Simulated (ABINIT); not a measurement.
TiS:

```
Ti S
1.0
     3.26717    0.00000    0.00000
    -1.63359    2.82945    0.00000
     0.00000    0.00000    3.21706
Ti S
1 1
Direct
  0.66667 0.33333 0.00000
  0.00000 0.00000 0.50000
```

The cell comes from a database or a generator and needn't be the stable form of this composition.

Base run:

- Program: ABINIT 10.8.3 (patched build)
- Functional: PBEsol
- Potentials or basis: JTH PAW PBE v2.0
- Cutoff: 653 eV
- k mesh: 9 × 9 × 8
- Occupations: fermi-dirac, width 0.05 eV
- Spin: no spin polarisation

Its results: band gap on the k mesh none (metal or under the smearing width); pressure -5.2 GPa.

Problem. The run is repeated on the same cell with these changes: functional from PBEsol to BLYP. What comes out?

Solution. Band gap on the k mesh none (metal or under the smearing width); pressure 8.4 GPa.

BLYP binds less tightly than PBEsol, so the same cell stands under more pressure.

Caveats: the PAW data sets were made with another functional, which shifts forces and pressure a little.

Wall-clock times with 2 atoms in the input: BLYP single point, 36 s; PBEsol single point, 36 s. They ran on one thread of Arm Neoverse V1. Launch command: `abinit run.abi > log 2>&1`. Each time covers all that its run computed. The hosts were shared, so the times are rough.
